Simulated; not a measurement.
A run on Al3GaN4 that went wrong

The input below was meant for crystalline Al3GaN4, with PBE, plane waves and PAW.

```yaml
crystal:
  lattice:
    - [9.51986498, 0.0, 0.0]
    - [0.0, 5.9062237777, 0.0]
    - [-0.006341859, 0.0, 10.2256373268]
  atoms:
    - { symbol: Al, position: [0.50009873, 0.5, 0.16728039] }
    - { symbol: Al, position: [0.00076357, 0.5, 0.83496431] }
    - { symbol: Al, position: [0.00088655, 0.0, 0.3315828] }
    - { symbol: Ga, position: [0.49971489, 0.0, 0.66616374] }
    - { symbol: "N", position: [0.11013543, 0.0, 0.66629554] }
    - { symbol: "N", position: [0.12258652, 0.5, 0.16717386] }
    - { symbol: "N", position: [0.62590355, 0.5, 0.84127752] }
    - { symbol: "N", position: [0.62350976, 0.0, 0.32526284] }
basis:
  ecutwfc: 420
kpoints:
  mp_grid: { grid: [2, 4, 2] }
hamiltonian:
  xc: pbe
scf:
  occupations: { method: gaussian, width: 0.1 }
  max_iter: 89
output:
  forces: true
  stress: true
  eigenvalues: true
```

Command:

```bash
dft run input.yaml --threads 2 --pin off --max-ram 5120MiB --backend cpu --events-out ev --progress --plain --runs-dir out
```

From the log (HF is the Harris–Foulkes energy, dr2 the density residual in eV):

```text
Pseudopotential: Al, paw, valence charge 3, recommended cutoff 420 eV (normal)
Pseudopotential: Ga, paw, valence charge 13, recommended cutoff 420 eV (normal)
Pseudopotential: N, paw, valence charge 5, recommended cutoff 420 eV (normal)
Crystal: 8 atoms, lattice volume = 574.951 Å³
Basis set: ecut = 420 eV, 11239 PW (Γ), exchange–correlation on 128×80×144 points (8 copies of the dense FFT grid, shifted against one another)
Bands: 29, of which v1, the nominal top of the filled ones, is band 21 counted from 1 (20 counted from 0)
Symmetry: 2 space group operations
Space group: Pm (ITA 6), of the structure as read, at distance tolerance 8.3e-5 Å
k-points: 12 of 16
Initial density: superposition of atomic densities, corrected by the library's trained network
SCF iter   1: HF=-6899.107540 eV  Δρ=2.24e-2  dr2=8.91e0
SCF iter   2: HF=-6898.969361 eV  Δρ=1.03e-2  dr2=1.32e0
SCF iter   3: HF=-6899.023651 eV  Δρ=5.78e-3  dr2=1.28e-1
SCF iter   4: HF=-6899.021045 eV  Δρ=3.15e-3  dr2=1.20e-1
   ...
SCF iter  12: HF=-6899.022349 eV  Δρ=1.95e-5  dr2=4.26e-6  recentre
SCF iter  13: HF=-6899.022348 eV  Δρ=7.34e-6  dr2=2.87e-7
SCF iter  14: F=-6899.022349 eV  HF=-6899.022349 eV  Δρ=3.17e-6  dr2=6.30e-8
SCF 1 converged in 14 iterations: F = -6899.022349 eV  dr2 = 6.30e-8
SCF converged after 14 iterations
Free energy (F): -6899.022349 eV
E sigma→0 (E₀):  -6898.944007 eV
Entropy (-TS):   -0.156684 eV (-19.586 meV/atom)
Fermi energy:    -2.572885 eV
--- Forces (eV/Å), atoms counted from 1 ---
  atom   1  Al     0.06740985     0.00000000    -0.06318929
  atom   2  Al    -0.07317180     0.00000000    -0.00954428
  atom   3  Al    -0.02230545    -0.00000000     0.01326319
  atom   4  Ga     0.05142104    -0.00000000     0.04470643
  atom   5  N     -0.10519744    -0.00000000     0.00489117
  atom   6  N      0.01510732     0.00000000    -0.00664223
  atom   7  N      0.06068033    -0.00000000     0.13009820
  atom   8  N      0.00606070     0.00000000    -0.11359192
--- Stress (GPa, compression-positive) ---
       -3.232319      -0.000000       0.008093
       -0.000000      -3.394222       0.000000
        0.008093       0.000000      -3.382078
  P = ⅓ Tr σ = -3.3362 GPa (-33.362 kbar)
```

Problem. Which fault does the input hold?
A. A key that the program doesn't know
B. An SCF threshold too tight for the iterations allowed
C. Lattice vectors in bohr read as angstrom
D. No empty bands beside a smearing
E. Cartesian positions typed as fractional ones

Solution. C. Every length is 1.89 times too long, so the atoms are nearly free. The cure is the vectors in angstrom.

The change to the input (which also takes the mesh and smearing and iteration limit of the reference run):

```diff
 crystal:
   lattice:
-    - [9.51986498, 0.0, 0.0]
-    - [0.0, 5.9062237777, 0.0]
-    - [-0.006341859, 0.0, 10.2256373268]
+    - [5.0376935905, 0.0, 0.0]
+    - [0.0, 3.12543778, 0.0]
+    - [-0.0033559659, 0.0, 5.4111720837]
 kpoints:
-  mp_grid: { grid: [2, 4, 2] }
+  mp_grid: { grid: [6, 8, 4] }
 scf:
-  occupations: { method: gaussian, width: 0.1 }
-  max_iter: 89
+  occupations: { method: gaussian, width: 0.02 }
```

With the mended input the run converges and gives a pressure of 5.01 GPa, a largest force of 0.029 eV/Å, a gap on the mesh of 3.58 eV. The faulty run's energy lay 5.21 eV per atom higher.

The mended run took 14 s on 2 threads of Intel(R) Xeon(R) Processor @ 2.70GHz, with other jobs on the host, peak memory 0.45 GiB.